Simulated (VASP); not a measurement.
## A VASP 6.6.1 single-point calculation on CsI

INCAR

```
NELM = 120
NBANDS = 15
GGA = PE
ISIF = 2
LWAVE = .FALSE.
IBRION = -1
PREC = Accurate
ENCUT = 520
EDIFF = 1E-7
LREAL = .FALSE.
SIGMA = 0.05
ISMEAR = -5
LASPH = .TRUE.
LCHARG = .FALSE.
IVDW = 10
NSW = 0
```

KPOINTS

```
KPOINTS created by Atomic Simulation Environment
0
Gamma
6 6 6
0 0 0
```

POSCAR

```
Cs I
 1.0000000000000000
     4.6080831758790817   -0.0000000000000000    0.0000000000000000
    -0.0000000000000000    4.6080831758790817    0.0000000000000000
    -0.0000000000000000    0.0000000000000000    4.6080831758790817
 Cs  I
   1   1
Cartesian
 -0.0000000000000000  0.0000000000000000  0.0000000000000000
  2.3040415879395404  2.3040415879395404  2.3040415879395404
```

The recommended PBE PAW datasets give the neutral cell 16 valence electrons.

Command

```
mpirun -np 1 vasp_std
```

OSZICAR

```
N       E                     dE             d eps       ncg     rms          rms(c)
DAV:   1     0.840922852229E+02    0.84092E+02   -0.60440E+03   600   0.871E+02
DAV:   2     0.146836824374E+01   -0.82624E+02   -0.76268E+02   867   0.141E+02
DAV:   3    -0.549093084798E+01   -0.69593E+01   -0.69384E+01   810   0.449E+01
DAV:   4    -0.558162861468E+01   -0.90698E-01   -0.90690E-01   763   0.628E+00
DAV:   5    -0.558240050804E+01   -0.77189E-03   -0.77188E-03   826   0.556E-01    0.158E+00
DAV:   6    -0.545889926932E+01    0.12350E+00   -0.98010E-02   705   0.153E+00    0.111E+00
DAV:   7    -0.543346284448E+01    0.25436E-01   -0.10106E-01   761   0.152E+00    0.612E-01
DAV:   8    -0.543754347440E+01   -0.40806E-02   -0.13027E-02   628   0.610E-01    0.115E-01
DAV:   9    -0.543727407474E+01    0.26940E-03   -0.62900E-04   817   0.129E-01    0.516E-02
DAV:  10    -0.543736371886E+01   -0.89644E-04   -0.23701E-04   649   0.851E-02    0.361E-02
DAV:  11    -0.543735939713E+01    0.43217E-05   -0.13042E-05   747   0.173E-02    0.104E-02
DAV:  12    -0.543736050269E+01   -0.11056E-05   -0.38520E-06   649   0.128E-02    0.158E-03
DAV:  13    -0.543736054314E+01   -0.40452E-07   -0.96314E-08   671   0.212E-03
   1 F= -.80293622E+01 E0= -.80293622E+01  d E =0.000000E+00
```

From OUTCAR

```
k-points           NKPTS =     20   k-points in BZ     NKDIM =     20   number of bands    NBANDS=     15

   NELECT =      16.0000    total number of electrons

   dimension x,y,z NGX =    36 NGY =   36 NGZ =   36
   dimension x,y,z NGXF=    72 NGYF=   72 NGZF=   72

  energy-cutoff  :      520.00
  volume of cell :       97.85
      direct lattice vectors                 reciprocal lattice vectors
     4.608083176  0.000000000  0.000000000     0.217009972  0.000000000  0.000000000
     0.000000000  4.608083176  0.000000000     0.000000000  0.217009972  0.000000000
     0.000000000  0.000000000  4.608083176     0.000000000  0.000000000  0.217009972

 k-points in reciprocal lattice and weights: KPOINTS created by Atomic Simulation Env
   0.00000000  0.00000000  0.00000000       0.005
   0.16666667  0.00000000  0.00000000       0.028
   0.33333333  0.00000000  0.00000000       0.028
   0.50000000  0.00000000  0.00000000       0.014
   0.16666667  0.16666667  0.00000000       0.056
   0.33333333  0.16666667  0.00000000       0.111
   0.50000000  0.16666667  0.00000000       0.056
   0.33333333  0.33333333  0.00000000       0.056
   ...

 E-fermi :   0.6564

 k-point     1 :       0.0000    0.0000    0.0000
  band No.  band energies     occupation
      1     -19.7704      2.00000
      2      -9.9615      2.00000
      3      -6.4744      2.00000
      4      -6.4744      2.00000
      5      -6.4744      2.00000
      6       0.5625      2.00000
      7       0.5625      2.00000
      8       0.5625      2.00000
      9       4.4442      0.00000
     10       4.8750      0.00000
     11       4.8750      0.00000
     12       8.3573      0.00000
     13       8.3573      0.00000
     14       8.3573      0.00000
     15      10.7627      0.00000

 k-point     2 :       0.1667    0.0000    0.0000
  band No.  band energies     occupation
      1     -19.7650      2.00000
      2      -9.9625      2.00000
      3      -6.5127      2.00000
      4      -6.4603      2.00000
      5      -6.4603      2.00000
      6       0.1149      2.00000
      7       0.5295      2.00000
      8       0.5295      2.00000
      9       5.0107      0.00000
     10       5.0374      0.00000
     11       5.4521      0.00000
     12       8.2798      0.00000
     13       8.2798      0.00000
     14       8.4784      0.00000
     15       9.6209      0.00000

 k-point     3 :       0.3333    0.0000    0.0000
  band No.  band energies     occupation
      1     -19.7541      2.00000
      2      -9.9666      2.00000
      3      -6.5788      2.00000
      4      -6.4319      2.00000
      5      -6.4319      2.00000
      6      -0.5619      2.00000
      7       0.4611      2.00000
      8       0.4611      2.00000
      9       5.4825      0.00000
     10       6.1639      0.00000
     11       6.6881      0.00000
     12       8.2050      0.00000
     13       8.3037      0.00000
     14       8.3037      0.00000
     15       8.7780      0.00000

 ...

  Total      -3.34499    -3.34499    -3.34499    -0.00000     0.00000     0.00000
  in kB     -54.77022   -54.77022   -54.77022    -0.00000     0.00000     0.00000
  external pressure =      -54.77 kB  Pullay stress =        0.00 kB

 POSITION                                       TOTAL-FORCE (eV/Angst)
 -----------------------------------------------------------------------------------
      0.00000      0.00000      0.00000         0.000000      0.000000      0.000000
      2.30404      2.30404      2.30404         0.000000      0.000000      0.000000
 -----------------------------------------------------------------------------------
    total drift:                               -0.000000      0.000000      0.000000

  FREE ENERGIE OF THE ION-ELECTRON SYSTEM (eV)
  ---------------------------------------------------
  free  energy   TOTEN  =        -8.0293622111 eV

  energy  without entropy=       -8.0293622111  energy(sigma->0) =       -8.02936221
```

It converged. Results: gap between bands v and c on the k mesh 3.79 eV; least direct gap on the k mesh 3.88 eV; pressure -5.5 GPa. Band v is the last that the valence electrons fill when counted band by band, and c is the next.

On sound settings PBE gives a gap of 3.79 eV on its mesh and a pressure of 0.4 GPa for the intended cell.

The run took about 26 s on one core of a shared host (Intel Xeon Platinum 8488C) and held 0.22 GiB at most.
